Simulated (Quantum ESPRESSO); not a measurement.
# AlBW (Cmcm) in Quantum ESPRESSO: single point with PBE

Aim: the single point of AlBW with PBE.

Everything below comes from runs of Quantum ESPRESSO 7.5. Logs are shortened: lines on timing, memory, paths and dates and some standing lists are left out, and cuts for length are marked.

## 1. Starting point

Symmetry: Cmcm, No. 63, orthorhombic system. The conventional cell has a = 3.206 Å, b = 13.917 Å, c = 3.104 Å, α = 90.00°, β = 90.00°, γ = 90.00°. W (site symmetry m2m) is surrounded by 6 B at 2.36 Å and 4 Al at 2.70 Å. Around Al (site symmetry m2m) lie 1 B at 2.30 Å and 4 Al at 2.63 Å. B (site symmetry m2m) is surrounded by 2 B at 1.83 Å.

The cell comes from a database or a generator and needn't be the stable form of this composition.

## 2. Single point, PBE

run.py reads:

```python
import numpy as np
from ase.calculators.espresso import Espresso, EspressoProfile
from ase import Atoms

atoms = Atoms(['W', 'W', 'Al', 'Al', 'B', 'B'],
              cell=[[1.60298037, -6.95869978, 0.0], [1.60298037, 6.95869978, 0.0], [0.0, 0.0, 3.10444525]],
              scaled_positions=[[0.90958175, 0.09041825, 0.25], [0.09041825, 0.90958175, 0.75], [0.30013847, 0.69986153, 0.75], [0.69986153, 0.30013847, 0.25], [0.46548471, 0.53451529, 0.75], [0.53451529, 0.46548471, 0.25]],
              pbc=True)

input_data = {
    'control': {'calculation': 'scf', 'prefix': 'pwscf', 'outdir': './tmp', 'tprnfor': True, 'tstress': True, 'disk_io': 'nowf'},
    'system': {'ecutwfc': 55.0, 'ecutrho': 440.0, 'nbnd': 28, 'occupations': 'smearing', 'smearing': 'fd', 'degauss': 0.00367493},
    'electrons': {'conv_thr': 1.2e-09, 'electron_maxstep': 120, 'mixing_beta': 0.5},
}
pseudopotentials = {'B': 'b_pbe_v1.4.uspp.F.UPF', 'W': 'W_pbe_v1.2.uspp.F.UPF', 'Al': 'Al.pbe-n-kjpaw_psl.1.0.0.UPF'}
profile = EspressoProfile(command='mpirun -n 2 pw.x -nk 2', pseudo_dir='pseudo')
dft = Espresso(profile=profile, input_data=input_data, pseudopotentials=pseudopotentials, kpts=(9, 9, 9), koffset=(0, 0, 0))
atoms.calc = dft

print(f'energy {atoms.get_potential_energy():.8f} eV')
print('forces (eV/A)')
print(np.round(atoms.get_forces(), 6))
print('stress (eV/A^3, Voigt)')
print(np.round(atoms.get_stress(), 8))
print(f'Fermi level {dft.get_fermi_level():.4f} eV')
```

Potentials or basis: SSSP 1.3 efficiency PBE.

Launch:

```console
> OMP_NUM_THREADS=1 python run.py
```

The program printed:

```text
energy -5581.16394671 eV
forces (eV/A)
[[ 0.        0.036594  0.      ]
 [-0.       -0.036594 -0.      ]
 [ 0.        0.093166 -0.      ]
 [-0.       -0.093166 -0.      ]
 [ 0.       -0.075062  0.      ]
 [-0.        0.075062  0.      ]]
stress (eV/A^3, Voigt)
[-0.02337537 -0.0251768  -0.02253342 -0.         -0.         -0.        ]
Fermi level 16.8704 eV
```

espresso.pwi:

```text
&CONTROL
   calculation      = 'scf'
   tstress          = .true.
   tprnfor          = .true.
   outdir           = './tmp'
   prefix           = 'pwscf'
   disk_io          = 'nowf'
   pseudo_dir       = 'pseudo'
/
&SYSTEM
   nbnd             = 28
   ecutwfc          = 55.0
   ecutrho          = 440.0
   occupations      = 'smearing'
   degauss          = 0.00367493
   smearing         = 'fd'
   ntyp             = 3
   nat              = 6
   ibrav            = 0
/
&ELECTRONS
   electron_maxstep = 120
   conv_thr         = 1.2e-09
   mixing_beta      = 0.5
/
&IONS
/
&CELL
/
&FCP
/
&RISM
/
ATOMIC_SPECIES
W 183.84 W_pbe_v1.2.uspp.F.UPF
Al 26.9815385 Al.pbe-n-kjpaw_psl.1.0.0.UPF
B 10.81 b_pbe_v1.4.uspp.F.UPF

K_POINTS automatic
9 9 9  0 0 0

CELL_PARAMETERS angstrom
1.60298037000000 -6.95869978000000 0.00000000000000
1.60298037000000 6.95869978000000 0.00000000000000
0.00000000000000 0.00000000000000 3.10444525000000

ATOMIC_POSITIONS angstrom
W 1.6029803700 -5.7003128672 0.7761113125  
W 1.6029803700 5.7003128672 2.3283339375  
Al 1.6029803700 2.7815527697 2.3283339375  
Al 1.6029803700 -2.7815527697 0.7761113125  
B 1.6029803700 0.4803630819 2.3283339375  
B 1.6029803700 -0.4803630819 0.7761113125
```

espresso.pwo:

```text
This program is part of the open-source Quantum ESPRESSO suite
     for quantum simulation of materials; please cite
         "P. Giannozzi et al., J. Phys.:Condens. Matter 21 395502 (2009);
         "P. Giannozzi et al., J. Phys.:Condens. Matter 29 465901 (2017);
         "P. Giannozzi et al., J. Chem. Phys. 152 154105 (2020);
     in publications or presentations arising from this work. More details at

Warning: card &CELL ignored
Warning: card &FCP ignored
Warning: card &RISM ignored

     file Al.pbe-n-kjpaw_psl.1.0.0.UPF: wavefunction(s)  3S 3P renormalized
     Message from routine setup:
     using ibrav=0 with symmetry is DISCOURAGED, use correct ibrav instead

     K-points division:     npool     =       2
     Subspace diagonalization in iterative solution of the eigenvalue problem:
     a serial algorithm will be used

     G-vector sticks info
     --------------------
     sticks:   dense  smooth     PW     G-vecs:    dense   smooth      PW
     Sum        2795    1397    455                72741    25675    4741

     Using Slab Decomposition

     bravais-lattice index     =            0
     lattice parameter (alat)  =      13.4944  a.u.
     unit-cell volume          =     467.3765 (a.u.)^3
     number of atoms/cell      =            6
     number of atomic types    =            3
     number of electrons       =        40.00
     number of Kohn-Sham states=           28
     kinetic-energy cutoff     =      55.0000  Ry
     charge density cutoff     =     440.0000  Ry
     scf convergence threshold =      1.2E-09
     mixing beta               =       0.5000
     number of iterations used =            8  plain     mixing
     Exchange-correlation=  SLA  PW   PBX  PBC
                           (   1   4   3   4   0   0   0)

     celldm(1)=  13.494424  celldm(2)=   0.000000  celldm(3)=   0.000000
     celldm(4)=   0.000000  celldm(5)=   0.000000  celldm(6)=   0.000000

     crystal axes: (cart. coord. in units of alat)
               a(1) = (   0.224477  -0.974479   0.000000 )
               a(2) = (   0.224477   0.974479   0.000000 )
               a(3) = (   0.000000   0.000000   0.434739 )

     reciprocal axes: (cart. coord. in units 2 pi/alat)
               b(1) = (  2.227395 -0.513095  0.000000 )
               b(2) = (  2.227395  0.513095 -0.000000 )
[... 50 lines left out ...]

   Cartesian axes

     site n.     atom                  positions (alat units)
         1        W      tau(   1) = (   0.2244774  -0.7982579   0.1086847  )
         2        W      tau(   2) = (   0.2244774   0.7982579   0.3260542  )
         3        Al     tau(   3) = (   0.2244774   0.3895218   0.3260542  )
         4        Al     tau(   4) = (   0.2244774  -0.3895218   0.1086847  )
         5        B      tau(   5) = (   0.2244774   0.0672689   0.3260542  )
         6        B      tau(   6) = (   0.2244774  -0.0672689   0.1086847  )

     number of k points=   125  Fermi-Dirac smearing, width (Ry)=  0.0037

     Number of k-points >= 100: set verbosity='high' to print them.

     Dense  grid:    72741 G-vectors     FFT dimensions: (  96,  96,  40)

     Smooth grid:    25675 G-vectors     FFT dimensions: (  64,  64,  30)

     Initial potential from superposition of free atoms

     starting charge      39.7942, renormalised to      40.0000

     negative rho (up, down):  1.255E-01 0.000E+00
     Starting wfcs are   42 randomized atomic wfcs
     Checking if some PAW data can be deallocated...

     Self-consistent Calculation

     iteration #  1     ecut=    55.00 Ry     beta= 0.50
     Davidson diagonalization with overlap
     ethr =  1.00E-02,  avg # of iterations =  2.4

     negative rho (up, down):  1.301E-01 0.000E+00
[... 76 lines left out ...]
     iteration # 10     ecut=    55.00 Ry     beta= 0.50
     Davidson diagonalization with overlap
     ethr =  4.59E-12,  avg # of iterations =  2.3

     negative rho (up, down):  1.373E-01 0.000E+00

     End of self-consistent calculation

     Number of k-points >= 100: set verbosity='high' to print the bands.

     the Fermi energy is    16.8704 ev

!    total energy              =    -410.20801987 Ry
     estimated scf accuracy    <          4.0E-10 Ry
     smearing contrib. (-TS)   =      -0.00072875 Ry
     internal energy E=F+TS    =    -410.20729113 Ry

     The total energy is F=E-TS. E is the sum of the following terms:
     one-electron contribution =    -103.08538554 Ry
     hartree contribution      =      72.33545148 Ry
     xc contribution           =     -94.09311157 Ry
     ewald contribution        =    -215.97000232 Ry
     one-center paw contrib.   =     -69.39424318 Ry

     convergence has been achieved in  10 iterations

     negative rho (up, down):  1.373E-01 0.000E+00

     Forces acting on atoms (cartesian axes, Ry/au):

     atom    1 type  1   force =     0.00000000    0.00142327    0.00000000
     atom    2 type  1   force =    -0.00000000   -0.00142327   -0.00000000
     atom    3 type  2   force =     0.00000000    0.00362358   -0.00000000
     atom    4 type  2   force =    -0.00000000   -0.00362358   -0.00000000
     atom    5 type  3   force =     0.00000000   -0.00291944    0.00000000
     atom    6 type  3   force =    -0.00000000    0.00291944    0.00000000

     Total force =     0.006882     Total SCF correction =     0.000135

     Computing stress (Cartesian axis) and pressure

     negative rho (up, down):  1.373E-01 0.000E+00
          total   stress  (Ry/bohr**3)                   (kbar)     P=       37.96
   0.00025459   0.00000000   0.00000000           37.45        0.00        0.00
   0.00000000   0.00027421   0.00000000            0.00       40.34        0.00
   0.00000000   0.00000000   0.00024542            0.00        0.00       36.10

=------------------------------------------------------------------------------=
   JOB DONE.
=------------------------------------------------------------------------------=
```

Wall time 2.7 min (2 MPI ranks of Arm Neoverse V1, shared host); peak memory 0.86 GiB.

Results:

```
Free energy            : -5581.1644 eV
Pressure               : 3.8 GPa
Largest force          : 0.093 eV/Å
Band gap on the k mesh : none (metal or under the smearing width)
```

Forces on the atoms (eV/Å):
```
W    0.000  0.037  0.000
W    0.000 -0.037  0.000
Al   0.000  0.093  0.000
Al   0.000 -0.093  0.000
B    0.000 -0.075  0.000
B    0.000  0.075  0.000
```

Stress tensor (GPa, compression positive):
```
3.75 0.00 0.00
0.00 4.03 0.00
0.00 0.00 3.61
```

## 3. The reference run

An earlier run on the cell as given: functional PBE; potentials or basis SSSP 1.3 efficiency PBE; cutoff 748 eV; density cutoff 5987 eV; k mesh 9 × 9 × 9; occupations fermi-dirac, width 0.05 eV; no spin polarisation.

- Pressure: 3.8 GPa
- Largest force: 0.093 eV/Å
- Band gap on the k mesh: none (metal or under the smearing width)
